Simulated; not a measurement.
# HgS under changes of volume

One of the cells (25.047 Å³/atom); the others are scaled copies at fixed shape and fractional positions:

```
Hg S
1.0
     0.00000    2.92585    2.92585
     2.92585    0.00000    2.92585
     2.92585    2.92585    0.00000
Hg S
1 1
Direct
  0.00000 0.00000 0.00000
  0.75000 0.75000 0.75000
```

Measurements of this composition are mostly on another form, of space group No. 152.

| Property | Result |
| --- | --- |
| Program | unnamed code |
| Functional | PBEsol0 |
| Potentials or basis | built-in PAW |
| Cutoff | 420 eV (not typed: the program's choice for these potentials) |
| k mesh | 4 × 4 × 4 |
| Occupations | fermi-dirac, width 0.05 eV |
| Spin | no spin polarisation |

```tsv
volume (Å³/atom)	energy over the lowest point (meV/atom)	pressure (GPa)	gap on the mesh (eV)
23.544	20.99	4.8	1.10
24.045	8.91	3.0	1.07
24.546	2.08	1.4	1.04
25.047	0.00	0.0	1.00
25.548	2.05	-1.3	0.97
26.049	?	?	?
26.550	17.05	-3.4	0.90
```

Question: What does the run at 26.049 Å³/atom give?

Answer: Energy over the lowest point 7.93 meV/atom; pressure -2.4 GPa; gap on the mesh 0.93 eV.

Worked out: A Birch-Murnaghan fit of order 3 (a polynomial in V^(-2/3)) to the other rows has its minimum at 25.04 Å³/atom with B0 = V·E''(V) = 67 GPa and B' = 4.7. It gives 7.88 meV/atom at 26.049 Å³/atom, against the run's 7.93, and -dE/dV = -2.4 GPa, against -2.4. A straight line through the other rows of the gap, of slope -1.68 eV per unit of ln V (its deformation potential), gives 0.94 eV, against the run's 0.93.

Energies are extrapolated to zero smearing.

Caveats: all runs use coarse meshes; spin-orbit coupling is left out, which moves the levels of the heavy elements; the PAW data sets come from PBE, with cores solved anew for the run's functional, which leaves a small shift of forces and pressure; the thresholds are loose for stress.

Time and hardware: 7 timed runs behind this (PBEsol0 single point; inputs of 2 atoms) took 6.6 to 8.5 s of wall time each (median 7.7 s), on 2 threads of Intel Xeon Platinum 8581C (Emerald Rapids). Launch command: `dft run input.yaml --threads 2 --pin off --max-ram 5632MiB --backend cpu --events-out ev --progress --plain --runs-dir out`. The hosts were shared, so the times are rough. The program was a development build.
